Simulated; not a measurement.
**Calculated with an electronic-structure code: CeZn, single run**

Run with:

```bash
dft run input.yaml --threads 1 --pin off --max-ram 2560MiB --backend cpu --events-out ev --progress --plain --runs-dir out
```

Input:

```yaml
crystal:
  lattice:
    - [3.699666, 0.0, 0.0]
    - [0.0, 3.699666, 0.0]
    - [0.0, 0.0, 3.699666]
  atoms:
    - { symbol: Zn, position: [0.5, 0.5, 0.5] }
    - { symbol: Ce, position: [0.0, 0.0, 0.0] }
  symmetry: { tolerance: 0.0003 }
kpoints:
  mp_grid: { grid: [5, 5, 5], shift: [0, 0, 0] }
magnetization:
  spin_polarized: false
scf:
  occupations: { method: fermi_dirac, width: 0.1196 }
  mixing: { algorithm: anderson, beta: 0.001, ndim: 1 }
  max_iter: 75
hamiltonian:
  pseudopotentials: { kind: paw }
  xc: r2scan
basis:
  ecutwfc: 500
output:
  forces: true
  stress: true
  eigenvalues: true
```

Origin of the cell: a database entry, scaled a little.

Output (shortened):

```
band count auto-derived: 22 (N_el = 24.0; filled up to band 12; 16 by the electrons, moments and atoms)
Pseudopotentials: kind: paw
Pseudopotential: Zn, paw, valence charge 12, recommended cutoff 500 eV (meta_gga), Zn.paw
Pseudopotential: Ce, paw, valence charge 12, recommended cutoff 500 eV (meta_gga), Ce.paw
Functional definition: r2SCAN
  exchange = r2scan_x(k0 = k0, k1 = k1, a1 = a1)
  correlation = r2scan_c
Crystal: 2 atoms, lattice volume = 50.639 Å³
Basis set: ecut = 500 eV, 1309 PW (Γ), exchange–correlation on 108×108×108 points (64 copies of the dense FFT grid, shifted against one another)
Bands: 22, of which v1, the nominal top of the filled ones, is band 12 counted from 1 (11 counted from 0)
Symmetry: 48 space group operations
[… 8 lines left out …]
Initial density: superposition of atomic densities (chi_scale 0.1, normalization cell, long waves kept (reshape's long-wave potential 0.00 eV rms))
Functional: x = r2scan, c = r2scan; τ floored in thin density (d = 2e-4 eV/Å³)
SCF iter   1: F=—  HF=-9918.974253 eV  Δρ=1.36e-1  dr2=4.69e0  dr2_τ=4.70e-2
SCF iter   2: F=—  HF=-9918.898926 eV  Δρ=1.36e-1  dr2=4.62e0  dr2_τ=9.00e-2  defer=4
SCF iter   3: F=—  HF=-9918.892255 eV  Δρ=1.36e-1  dr2=4.61e0  dr2_τ=9.03e-2  defer=4
SCF iter   4: F=—  HF=-9918.885250 eV  Δρ=1.35e-1  dr2=4.60e0  dr2_τ=9.03e-2  defer=4
[… 67 lines left out …]
SCF iter  72: F=-9909.947926 eV  HF=-9918.227506 eV  Δρ=1.80e-1  dr2=1.04e1  dr2_τ=1.01e-1  defer=5
SCF iter  73: F=-9909.956812 eV  HF=-9918.216822 eV  Δρ=1.79e-1  dr2=1.03e1  dr2_τ=1.01e-1
SCF iter  74: F=-9909.965776 eV  HF=-9918.206223 eV  Δρ=1.79e-1  dr2=1.03e1  dr2_τ=1.01e-1
SCF iter  75: F=-9909.974727 eV  HF=-9918.195650 eV  Δρ=1.79e-1  dr2=1.03e1  dr2_τ=1.00e-1
Error: did not converge after 75 iterations: dr2 = 1.03e1 (threshold 1.00e-7), under the density mixer `anderson`; raise `scf.max_iter`, which need not help a stalled SCF, or adjust the mixin […]
```

Question: What went wrong?

Answer: It holds mixing far too weak: `scf.mixing` typed as { algorithm: anderson, beta: 0.001, ndim: 1 }. The run did not converge.

It ran for 7.3 s of wall time on 1 CPU thread(s) of a shared host, from the program's own first density.
